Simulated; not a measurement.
## Two inputs for ReF7

This input was run with an electronic-structure code:

```yaml
crystal:
  lattice:
    - [5.058293456, 0.0, 0.0]
    - [-2.0992378904, 4.6436201949, 0.0]
    - [-0.5043247756, -0.4154910431, 9.1254565489]
  atoms:
    - { symbol: Re, position: [0.13918916, 0.8696143, 0.75242043] }
    - { symbol: Re, position: [0.86081084, 0.1303857, 0.24757957] }
    - { symbol: F, position: [0.82564472, 0.58062757, 0.65308128] }
    - { symbol: F, position: [0.17435528, 0.41937243, 0.34691872] }
    - { symbol: F, position: [0.42899395, 0.15953103, 0.86403468] }
    - { symbol: F, position: [0.57100605, 0.84046897, 0.13596532] }
    - { symbol: F, position: [0.94365609, 0.72909055, 0.92176985] }
    - { symbol: F, position: [0.05634391, 0.27090945, 0.07823015] }
    - { symbol: F, position: [0.21661944, 0.15048393, 0.61148907] }
    - { symbol: F, position: [0.78338056, 0.84951607, 0.38851093] }
    - { symbol: F, position: [0.30297125, 0.63492502, 0.83809059] }
    - { symbol: F, position: [0.69702875, 0.36507498, 0.16190941] }
    - { symbol: F, position: [0.34650871, 0.78303436, 0.60977676] }
    - { symbol: F, position: [0.65349129, 0.21696564, 0.39022324] }
    - { symbol: F, position: [0.88691351, 0.05272107, 0.77714281] }
    - { symbol: F, position: [0.11308649, 0.94727893, 0.22285719] }
kpoints:
  mp_grid: { grid: [5, 5, 3] }
scf:
  occupations: { method: fermi_dirac, width: 0.02 }
  max_iter: 50
hamiltonian:
  xc: pbe
  pseudopotentials: { kind: paw }
output:
  forces: true
  stress: true
  populations: true
  efg: { quadrupole_moments_barn: { Re: 2.18 }, contact_densities: true }
basis:
  ecutrho_ratio: 1
```

It converged. Of its output the block on the nuclei alone is shown, without the SCF iterations, energies, forces and stress (one atom of each set):

```
--- PAW observables at the nuclei: V_zz in 10²¹ V/m², potentials from the cell's mean, atoms counted from 1 ---
  atom   1  Re V_zz =    +7.023156   η = 0.1148   by run symmetry: allowed   C_q = +370.2058 MHz
            electrostatic potential = -15113.488249 V   contact ρ = 9543514.983336 e/Å³
  atom   3  F  V_zz =    +7.089583   η = 0.7122   by run symmetry: allowed
            electrostatic potential = -734.038612 V   contact ρ = 3129.642860 e/Å³
  atom   5  F  V_zz =    +7.019498   η = 0.6102   by run symmetry: allowed
            electrostatic potential = -734.057988 V   contact ρ = 3129.674358 e/Å³
  atom   7  F  V_zz =   +12.915758   η = 0.8349   by run symmetry: allowed
            electrostatic potential = -734.948048 V   contact ρ = 3129.647122 e/Å³
  atom   9  F  V_zz =   +12.871698   η = 0.8603   by run symmetry: allowed
            electrostatic potential = -734.813610 V   contact ρ = 3129.652109 e/Å³
  atom  11  F  V_zz =   +12.700761   η = 0.8830   by run symmetry: allowed
            electrostatic potential = -734.817868 V   contact ρ = 3129.717428 e/Å³
  atom  13  F  V_zz =   +12.840660   η = 0.8581   by run symmetry: allowed
            electrostatic potential = -734.733991 V   contact ρ = 3129.883774 e/Å³
  atom  15  F  V_zz =   +13.009436   η = 0.8198   by run symmetry: allowed
            electrostatic potential = -734.943641 V   contact ρ = 3129.409758 e/Å³
```

(1) Can these gradients be trusted, and how do they compare with a run on standard settings?

Answers

(1) No. Against the standard input the change is `basis.ecutrho_ratio`: not typed → 1; `scf.max_iter`: not typed → 50. A site carries the number of its first atom; V_zz in 10²¹ V/m².

| site | atom | V_zz standard | η standard | V_zz here | η here |
| --- | --- | --- | --- | --- | --- |
| Re | 1 | 9.00 | 0.17 | 7.02 | 0.11 |
| F3 | 3 | 8.32 | 0.73 | 7.09 | 0.71 |
| F5 | 5 | 8.32 | 0.63 | 7.02 | 0.61 |
| F7 | 7 | 15.69 | 0.86 | 12.92 | 0.83 |
| F9 | 9 | 15.55 | 0.89 | 12.87 | 0.86 |
| F11 | 11 | 15.47 | 0.90 | 12.70 | 0.88 |
| F13 | 13 | 15.57 | 0.87 | 12.84 | 0.86 |
| F15 | 15 | 15.84 | 0.84 | 13.01 | 0.82 |

The largest change of V_zz is on F15, from 15.84 to 13.01. In per cent, |V_zz| changes by -22 on Re, -18 to -15 on F (all sites that start above 0.5). On Re V_xx and V_yy change places (or their axes turn by over 50°), so the two values of η hide a larger change. At these positions the changed run has forces up to 0.3 eV/Å, so its atoms aren't at their own equilibrium. SCF iterations: 9 and 10. New warnings: cutoff below recommended. The changed input holds a density cutoff far too low, so its numbers aren't properties of the crystal.

On the reference run: Spin–orbit coupling is left out, which by the program's warning shifts gradients at and beside heavy atoms such as Re by some per cent, and by up to a factor of two.

Cost: of two timed runs behind this (inputs of 16 atoms), the shorter took 42 s of wall time and the longer 81 s, on one thread of Arm Neoverse V2. Launch command: `dft run input.yaml --threads 1 --pin off --max-ram 2560MiB --backend cpu --events-out ev --progress --plain --runs-dir out`. The hosts were shared, and the program was a development build.
